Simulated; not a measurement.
**LaS: from pressures at one cell to lattice constants**

```
La S
1.0
     0.00000    2.94160    2.94160
     2.94160    0.00000    2.94160
     2.94160    2.94160    0.00000
La S
1 1
Direct
  0.00000 0.00000 0.00000
  0.50000 0.50000 0.50000
```

The conventional cell has a = 5.883 Å, b = 5.883 Å, c = 5.883 Å, α = 90.00°, β = 90.00°, γ = 90.00°. La (atom 1) is surrounded by 6 S at 2.94 Å. S (atom 2) has 6 La at 2.94 Å as nearest neighbours.

Structure from Materials Project entry mp-2350 (possibly hypothetical), not relaxed further.

Spin–orbit coupling is left out, though it moves levels of the heavy atoms by tenths of an eV or more.

All-electron LAPW, scalar-relativistic.

Numerical set-up: a Γ-centred 11×11×11 k mesh, Fermi–Dirac smearing of 0.05 eV, basis error target 0.5 meV/atom, no spin polarisation.

With r²SCAN, a Birch–Murnaghan fit over five volumes gives V0 = 25.54 Å³/atom, B0 = 83.9 GPa and B0′ = 4.45. At the listed cell (25.45 Å³/atom) the functionals give these pressures:

```tsv
functional	P (GPa)
r²SCAN	0.29
LDA	-4.89
PBEsol	-3.22
PBE	0.02
```

(1) Taking the stiffness at this cell, B = B0 + B0′P = 85.2 GPa, to hold for all functionals, estimate each one's zero-pressure volume for this shape.

Results:

(1) Murnaghan's form from the cell, V0 = V (1 − B0′P/B)^(−1/B0′), gives LDA 24.18, PBEsol 24.58, PBE 25.46 Å³/atom, against 25.54 for r²SCAN; in length, LDA -1.8 %, PBEsol -1.3 %, PBE -0.1 % from r²SCAN. Each functional's own stiffness differs, by 20 to 30 % at times, and the shifts of volume are uncertain by as much.

Time and hardware: 8 timed runs behind this (inputs of 2 atoms) needed 12 to 28 s of wall time each (median 18 s), on one thread (processor not recorded). The program was a development build.
